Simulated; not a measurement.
The cell is COD entry 1510204, as deposited and not checked against the literature; nothing was relaxed.

KAuS: DFT, PBE, all-electron LAPW, scalar-relativistic.

```yaml
crystal:
  lattice:
    - [3.152, -3.925, 0.0]
    - [3.152, 3.925, 0.0]
    - [0.0, 0.0, 6.52]
  atoms:
    - { symbol: K, position: [0.627, 0.373, 0.25] }
    - { symbol: K, position: [0.373, 0.627, 0.75] }
    - { symbol: S, position: [0.208, 0.792, 0.25] }
    - { symbol: S, position: [0.792, 0.208, 0.75] }
    - { symbol: Au, position: [0.0, 0.0, 0.0] }
    - { symbol: Au, position: [0.0, 0.0, 0.5] }
kpoints:
  mp_grid: { grid: [5, 5, 4] }
  band_path:
    path:
      - [0.0, 0.0, 0.0]
      - [-0.5, 0.5, 0.0]
      - [-0.4112252667, 0.5887747333, 0.0]
      - [0.4112252667, 0.4112252667, 0.0]
      - [0.0, 0.0, 0.0]
      - [0.0, 0.0, 0.5]
      - [0.4112252667, 0.4112252667, 0.5]
      - [-0.4112252667, 0.5887747333, 0.5]
      - [-0.5, 0.5, 0.5]
    npoints: 8
scf:
  occupations: { method: fermi_dirac, width: 0.03 }
hamiltonian:
  xc: pbe
  pseudopotentials: { kind: all_electron, lapw: { basis_error: 0.001 } }
output:
  forces: true
  stress: true
  eigenvalues: true
  fatbands: true
  populations: true
  dos: { projected: true, de: 0.2, e_range: [-14, 8] }
```

Output:

```
K: projections on atomic orbitals take those of the free atom 1s2 2s2 2p6 3s2 3p6 4s1, of charge +0.00 (hamiltonian.pseudopotentials.projection_atoms)
S: projections on atomic orbitals take those of the free atom 1s2 2s2 2p6 3s2 3p4, of charge +0.00 (hamiltonian.pseudopotentials.projection_atoms)
Au: projections on atomic orbitals take those of the free atom 1s2 2s2 2p6 3s2 3p6 3d10 4s2 4p6 4d10 4f14 5s2 5p6 5d10 6s1, of charge +0.00 (hamiltonian.pseudopotentials.projection_atoms)
LAPW: plane waves up to 9.039 Å⁻¹, error target 1.0e-3 eV per atom; small_component_spin mean_spin; S in spheres of 1.000 Å, 14 of its electrons in bands, Dirac shells []; K in spheres of 1.308 Å, 17 of its electrons in bands, Dirac shells []; Au in spheres of 1.308 Å, 43 of its electrons in bands, Dirac shells []
Engine: dft
Pseudopotentials: kind: all_electron
Pseudopotential: K, LAPW, valence charge 17, Koelling and Harmon's equation, gaussian nucleus
Pseudopotential: S, LAPW, valence charge 14, Koelling and Harmon's equation, gaussian nucleus
Pseudopotential: Au, LAPW, valence charge 43, Koelling and Harmon's equation, gaussian nucleus
Functional definition: PBE
  parameter kappa = 0.804
  parameter beta = 0.06672455060314922
  exchange = pbe_x(kappa = kappa, mu = beta*pi^2/3)
  correlation = pbe_c(beta = beta)
Crystal: 6 atoms, lattice volume = 161.326 Å³
Basis set: ecut = 311.28672613080164 eV, 2001 PW (Γ), exchange–correlation at level 2
Bands: 89, of which v1, the nominal top of the filled ones, is band 74 counted from 1 (73 counted from 0)
Symmetry: 8 space group operations
Space group: Cmcm (ITA 63), of the structure as read, at distance tolerance 5.4e-5 Å
k-points: 27 of 100
Non-local potential: K, projectors of the file, none
Non-local potential: S, projectors of the file, none
Non-local potential: Au, projectors of the file, none
Initial density: superposition of atomic densities (chi_scale 0.1, normalization cell, long waves kept (reshape's long-wave potential 0.00 eV rms))
Initial wavefunctions: plane waves of lowest kinetic energy (no species holds an atomic orbital)
Functional: x = pbe(κ = 0.804, μ = 0.2195149727645171), c = pbe(β = 0.06672455060314922)
iter 1 solved again at ethr=2.37e-3 eV; its pass at ethr=1.00e-1 eV (dr2=3.51e0 eV) is discarded
SCF iter   1: F=—  HF=-1088950.601118 eV  |F-HF|=—  |Δ(HF+E_count)|=         —  Δρ=3.28e-2  dr2=3.52e0  ethr=2.37e-3  ⟨swp⟩=2.0  Hψ=14738  notcnv=0
preconditioner: auto → Resta (q_TF=auto, 2.689 Å⁻¹)  ε∞=3.7  [insulator: Δε(μ)=2.171 eV  Ē_g=12.234 eV  σ=0.030 eV  W_gap=1.00  n_scr=48 (ndim 8)  ℏωp=20.3 eV  f_vac=0.257  D(μ)=0.00/eV (n_scr^D=0)  ε∞_Penn≈3.7]
SCF iter   2: F=—  HF=-1088949.250779 eV  |F-HF|=—  |Δ(HF+E_count)|=    1.35e0  Δρ=1.08e-2  dr2=4.68e-1  ethr=2.37e-3  ⟨swp⟩=3.0  Hψ=7714  notcnv=0
SCF iter   3: F=—  HF=-1088948.989311 eV  |F-HF|=—  |Δ(HF+E_count)|=   2.61e-1  Δρ=7.91e-3  dr2=2.42e-1  ethr=3.16e-4  ⟨swp⟩=2.3  Hψ=7407  notcnv=0
SCF iter   4: F=—  HF=-1088948.946691 eV  |F-HF|=—  |Δ(HF+E_count)|=         —  Δρ=3.13e-3  dr2=4.10e-2  ethr=1.63e-4  ⟨swp⟩=3.0  Hψ=7420  notcnv=0  defer=1
the basis was enlarged: its passes take 991.3 KiB over the memory plan, 2 of 2 planned eigensolver slots
iter 5 solved again at ethr=2.51e-6 eV; its pass at ethr=2.77e-5 eV (dr2=3.71e-3 eV) is discarded
SCF iter   5: F=—  HF=-1088948.940187 eV  |F-HF|=—  |Δ(HF+E_count)|=   6.50e-3  Δρ=1.10e-3  dr2=3.71e-3  ethr=2.51e-6  ⟨swp⟩=2.0  Hψ=12399  notcnv=0
SCF iter   6: F=—  HF=-1088948.941016 eV  |F-HF|=—  |Δ(HF+E_count)|=   8.29e-4  Δρ=4.19e-4  dr2=5.05e-4  ethr=2.51e-6  ⟨swp⟩=3.0  Hψ=7415  notcnv=0
SCF iter   7: F=—  HF=-1088948.941305 eV  |F-HF|=—  |Δ(HF+E_count)|=   2.89e-4  Δρ=8.93e-5  dr2=1.99e-5  ethr=3.41e-7  ⟨swp⟩=3.0  Hψ=7427  notcnv=0
SCF iter   8: F=—  HF=-1088948.941319 eV  |F-HF|=—  |Δ(HF+E_count)|=   1.39e-5  Δρ=3.30e-5  dr2=3.20e-6  ethr=1.34e-8  ⟨swp⟩=3.0  Hψ=7400  notcnv=0
SCF iter   9: F=—  HF=-1088948.941322 eV  |F-HF|=—  |Δ(HF+E_count)|=   3.14e-6  Δρ=1.40e-5  dr2=4.41e-7  ethr=2.16e-9  ⟨swp⟩=3.0  Hψ=7452  notcnv=0
SCF iter  10: F=-1088948.941323 eV  HF=-1088948.941323 eV  |F-HF|=1.86e-8  |Δ(HF+E_count)|=   8.04e-7  Δρ=2.76e-6  dr2=1.38e-8  ethr=2.98e-10  ⟨swp⟩=3.0  Hψ=7593  notcnv=0
SCF 1 converged in 10 iterations: F = -1088948.941323 eV  dr2 = 1.38e-8
NSCF: frozen V_eff on 65 k-points
SCF converged after 10 iterations
Free energy (F): -1088948.941323 eV
Harris-Foulkes:  -1088948.941323 eV  (|F-HF|=1.86e-8)
Internal energy: -1088948.941323 eV  (E = F + TS)
E sigma→0 (E₀):  -1088948.941323 eV
Fermi energy:    9.183798 eV
--- Per-component energies (eV) ---
  E_band       = -16236.614680
  E_kinetic    = 1233867.392473
  E_xc         = -23047.442984
  E_electrostatic = -2299768.890812  (all electrons and nuclei)
  E_smearing   = -0.000000  (= −TS)
  E_closure    = 0.000000  (closes the sum)
  E_atoms      = -1088927.675082  (free atoms, spherical and without spin; not in F)
  Σ components = -1088948.941323   (vs F -1088948.941323, Δ=0.00e0)
  Basis errors (estimates in eV, not in F): energy 3.9e-4 per atom: plane waves 3.5e-4 (2.0e-4 summed), levels above the bands 1.3e-108, relativity 5.1e-8, radial functions 4.2e-5, core shells 3.2e-7; eigenvalues (radial functions only) 2.2e-4; not estimated: angular momenta, meshes, grids; target (lapw.basis_error) 1.0e-3; muffin-tin radii S 1.000 Å, K 1.308 Å, Au 1.308 Å
--- Forces (eV/Å), atoms counted from 1 ---
  atom   1  K     -0.00000000     0.01725598    -0.00000000
  atom   2  K      0.00000000    -0.01725598     0.00000000
  atom   3  S      0.00000000    -0.33428983    -0.00000000
  atom   4  S     -0.00000000     0.33428983     0.00000000
  atom   5  Au     0.00000000     0.00000000     0.00000000
  atom   6  Au    -0.00000000    -0.00000000    -0.00000000
  max |Σ_I F_I| component: 2.54e-29 eV/Å
--- Stress (GPa, compression-positive) ---
        1.281293       0.000000       0.000000
        0.000000       2.634756       0.000000
        0.000000       0.000000       2.889640
  P = ⅓ Tr σ = 2.2686 GPa (22.686 kbar)
--- Band table (eV; the first three rows and the last of 27) ---
  k-point 0: bands = ["-339.6337", "-339.6337", "-313.9185", "-313.9185", "-313.8917", "-313.8917", "-313.8884", "-313.8884", "-313.8668", "-313.8668", "-313.8560", "-313.8560", "-266.3420", "-266.3420", "-266.3342", "-266.3342", "-266.3249", "-266.3249", "-196.8707", "-196.8707", "-141.6909", "-141.6909", "-141.6767", "-141.6767", "-141.5752", "-141.5752", "-96.5943", "-96.5937", "-69.6654", "-69.6653", "-69.6481", "-69.6480", "-69.6363", "-69.6363", "-69.6276", "-69.6276", "-69.6272", "-69.6271", "-69.6027", "-69.6027", "-69.6004", "-69.6004", "-48.3062", "-48.2900", "-47.9445", "-47.9306", "-47.9010", "-47.8991", "-21.7155", "-21.6943", "-5.3968", "-5.2559", "-5.2135", "-5.1882", "-5.1704", "-5.1647", "-4.8010", "-3.7654", "2.0499", "2.7156", "3.5877", "4.0918", "4.7698", "4.8177", "4.9615", "4.9637", "5.2774", "5.4693", "5.7817", "5.8624", "6.0073", "6.6487", "6.9569", "7.9548", "10.2132", "10.6163", "10.7466", "12.9075", "13.0609", "14.4056", "14.4461", "14.5202", "14.9299", "15.1188", "15.1384", "15.5892", "15.7040", "16.7728", "17.0329"]
  k-point 1: bands = ["-339.6337", "-339.6337", "-313.9185", "-313.9185", "-313.8917", "-313.8917", "-313.8884", "-313.8884", "-313.8668", "-313.8668", "-313.8560", "-313.8560", "-266.3420", "-266.3420", "-266.3342", "-266.3342", "-266.3249", "-266.3249", "-196.8707", "-196.8707", "-141.6909", "-141.6909", "-141.6767", "-141.6767", "-141.5752", "-141.5752", "-96.5942", "-96.5938", "-69.6654", "-69.6653", "-69.6481", "-69.6480", "-69.6363", "-69.6363", "-69.6276", "-69.6276", "-69.6271", "-69.6271", "-69.6027", "-69.6027", "-69.6004", "-69.6004", "-48.3038", "-48.2923", "-47.9426", "-47.9327", "-47.9007", "-47.8993", "-21.7124", "-21.6974", "-5.3944", "-5.2862", "-5.2115", "-5.2034", "-5.1695", "-5.1654", "-4.6371", "-3.9262", "2.3432", "2.8946", "3.7122", "4.0451", "4.4145", "4.5171", "4.8881", "4.8919", "5.2261", "5.2327", "5.3269", "5.9482", "6.6996", "6.7026", "6.9756", "7.8423", "10.9154", "10.9620", "10.9762", "12.3453", "12.5713", "14.0568", "14.3113", "14.6733", "14.8038", "15.1526", "15.1637", "15.3058", "16.2778", "16.8742", "17.5602"]
  k-point 2: bands = ["-339.6337", "-339.6337", "-313.9185", "-313.9185", "-313.8917", "-313.8917", "-313.8884", "-313.8884", "-313.8668", "-313.8668", "-313.8560", "-313.8560", "-266.3420", "-266.3420", "-266.3342", "-266.3342", "-266.3249", "-266.3249", "-196.8707", "-196.8707", "-141.6909", "-141.6909", "-141.6767", "-141.6767", "-141.5752", "-141.5752", "-96.5940", "-96.5940", "-69.6653", "-69.6653", "-69.6480", "-69.6480", "-69.6363", "-69.6363", "-69.6276", "-69.6276", "-69.6271", "-69.6271", "-69.6027", "-69.6027", "-69.6004", "-69.6004", "-48.2980", "-48.2980", "-47.9377", "-47.9377", "-47.9000", "-47.9000", "-21.7049", "-21.7049", "-5.3619", "-5.3619", "-5.1989", "-5.1989", "-5.1674", "-5.1674", "-4.2870", "-4.2870", "2.9886", "2.9886", "3.7696", "3.7696", "4.0591", "4.0591", "5.0878", "5.0878", "5.0905", "5.0905", "5.3454", "5.3454", "6.9156", "6.9156", "7.4959", "7.4959", "11.4562", "11.4562", "11.4840", "11.4840", "13.1519", "13.1519", "13.7815", "13.7815", "15.1710", "15.1710", "15.8053", "15.8053", "16.7547", "16.7547", "16.8165"]
  k-point 26: bands = ["-339.6337", "-339.6337", "-313.9185", "-313.9185", "-313.8917", "-313.8917", "-313.8884", "-313.8884", "-313.8668", "-313.8668", "-313.8560", "-313.8560", "-266.3420", "-266.3420", "-266.3342", "-266.3342", "-266.3249", "-266.3249", "-196.8707", "-196.8707", "-141.6909", "-141.6909", "-141.6767", "-141.6767", "-141.5752", "-141.5752", "-96.5940", "-96.5940", "-69.6653", "-69.6653", "-69.6480", "-69.6480", "-69.6363", "-69.6363", "-69.6276", "-69.6276", "-69.6271", "-69.6271", "-69.6027", "-69.6027", "-69.6004", "-69.6004", "-48.2980", "-48.2980", "-47.9377", "-47.9377", "-47.9001", "-47.9001", "-21.7037", "-21.7037", "-5.3989", "-5.3989", "-5.1965", "-5.1965", "-5.1838", "-5.1838", "-4.2280", "-4.2280", "2.8565", "2.8565", "3.8284", "3.8284", "4.1056", "4.1056", "5.0481", "5.0481", "5.1759", "5.1759", "5.5462", "5.5462", "6.8097", "6.8097", "7.0708", "7.0708", "11.1770", "11.1770", "12.2861", "12.2861", "13.0509", "13.0509", "14.4151", "14.4151", "15.2821", "15.2821", "15.7708", "15.7708", "16.3882", "16.3882", "17.3692"]
--- Löwdin populations: 6 sites ---
  site symbol       q [e]
     0      K     18.3265
     1      K     18.3265
     2      S     16.7633
     3      S     16.7633
     4     Au     78.7451
     5     Au     78.7451
  spilling = 0.001448 (of n_electrons = 228.000000)
```

populations.tsv:

```
# site	symbol	l	j	q
# orbitals = lowdin
# n_electrons = 228.000000
# spilling = 0.001448
# projection_atom_K: 1s2 2s2 2p6 3s2 3p6 4s1
# projection_atom_S: 1s2 2s2 2p6 3s2 3p4
# projection_atom_Au: 1s2 2s2 2p6 3s2 3p6 3d10 4s2 4p6 4d10 4f14 5s2 5p6 5d10 6s1
0	K	0_1S	-	1.999992
0	K	0_2S	-	1.999507
0	K	0_3S	-	1.983897
0	K	0_4S	-	0.350532
0	K	1_2P	-	5.999991
0	K	1_3P	-	5.992568
1	K	0_1S	-	1.999992
1	K	0_2S	-	1.999507
1	K	0_3S	-	1.983897
1	K	0_4S	-	0.350532
1	K	1_2P	-	5.999991
1	K	1_3P	-	5.992568
2	S	0_1S	-	1.999954
2	S	0_2S	-	1.996690
2	S	0_3S	-	1.814455
2	S	1_2P	-	5.999608
2	S	1_3P	-	4.952596
3	S	0_1S	-	1.999954
3	S	0_2S	-	1.996690
3	S	0_3S	-	1.814455
3	S	1_2P	-	5.999608
3	S	1_3P	-	4.952596
4	Au	0_1S	-	2.000000
4	Au	0_2S	-	1.999991
4	Au	0_3S	-	1.999887
4	Au	0_4S	-	1.998903
4	Au	0_5S	-	1.985449
4	Au	0_6S	-	1.071868
4	Au	1_2P	-	6.000000
4	Au	1_3P	-	6.000000
4	Au	1_4P	-	5.999980
4	Au	1_5P	-	5.998097
4	Au	2_3D	-	10.000000
4	Au	2_4D	-	9.999992
4	Au	2_5D	-	9.690936
4	Au	3_4F	-	13.999995
5	Au	0_1S	-	2.000000
5	Au	0_2S	-	1.999991
5	Au	0_3S	-	1.999887
5	Au	0_4S	-	1.998903
5	Au	0_5S	-	1.985449
5	Au	0_6S	-	1.071868
5	Au	1_2P	-	6.000000
5	Au	1_3P	-	6.000000
5	Au	1_4P	-	5.999980
5	Au	1_5P	-	5.998097
5	Au	2_3D	-	10.000000
5	Au	2_4D	-	9.999992
5	Au	2_5D	-	9.690936
5	Au	3_4F	-	13.999995
```

Cost: the run behind this (6 atoms in its input) needed 2.1 min of wall time on 2 threads (processor not recorded). The program was a development build.
